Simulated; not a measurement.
**Point defect: S vacancy in ZnS**

Method: DFT PBE, scalar-relativistic, plane waves, PAW. Run with 420 eV cutoff, 2×2×2 k-mesh, shifted by half a step, Gaussian smearing of 0.01 eV, collinear spin in charge +1 alone.

Host crystal, relaxed:

```xyz
4
Lattice="3.8441 0.0000 0.0000 -1.9220 3.3291 0.0000 0.0000 0.0000 6.3046" Properties=species:S:1:pos:R:3 pbc="T T T"
Zn    0.0000    2.2194    0.0017
Zn    1.9220    1.1097    3.1540
S     0.0000    2.2194    2.3626
S     1.9220    1.1097    5.5149
```

Supercell of 36 atoms, rows in host cell vectors: -1 -2 1; 2 1 1; -1 1 1. Atoms relax at the host's cell from a start displaced at random by 0.05 Å near the defect, so other minima may exist. The cell is small, so energies carry finite-size errors of tenths of an eV. The host's Kohn–Sham gap is 2.08 eV. Atoms are taken from and returned to the elements' standard states. Charged cells are corrected for image charges with the computed static dielectric tensor (mean 9.2) and aligned with the host's potential at far atoms (alignment terms reach 0.82 eV). No band-filling term is added, and the Fermi level counts from the host's valence band top.

Defect: S vacancy set at (0.333, 0.667, 0.375) of the host cell. In charges +2, 0 some atom moved by up to 0.6 Å, so the relaxed defect can differ in kind from the start. Before relaxation its nearest neighbours are 4 Zn at 2.36 Å.

```tsv
charge	E_f at the valence band top (eV)	over the neutral state (eV)	moment (μB)	largest move (Å)	atoms near the site
+2	1.35	-2.25	0.00	0.57	3 Zn at 2.90 Å, 1 Zn at 2.94 Å
+1	2.87	-0.73	1.00	0.24	2 Zn at 2.50 Å, 1 Zn at 2.52 Å, 1 Zn at 2.61 Å
0	3.59	0.00	0.00	0.56	1 Zn at 1.86 Å, 2 Zn at 1.91 Å, 1 Zn at 2.85 Å
```

Among the charges computed the stable one is +2 at the valence band top, changing to 0 at 1.12 eV.

Cost: 6 of the runs behind this (inputs of 2 to 36 atoms) needed 5.3 s to 6 min of wall time each (median 57 s), on 1 to 10 threads of various Intel Xeon processors (where recorded). Among them: PBE single point (36 atoms), 5.3 s on 4 threads; PBE relaxation (3 runs, 35 atoms), 89 s to 6 min each on 4 threads. Launch command of the longest: `dft run input.yaml --threads 4 --pin off --max-ram 10240MiB --backend cpu --events-out ev --progress --plain --runs-dir out`. Each time covers all that its run computed. Some machines were shared, so the times are rough. The program was a development build.
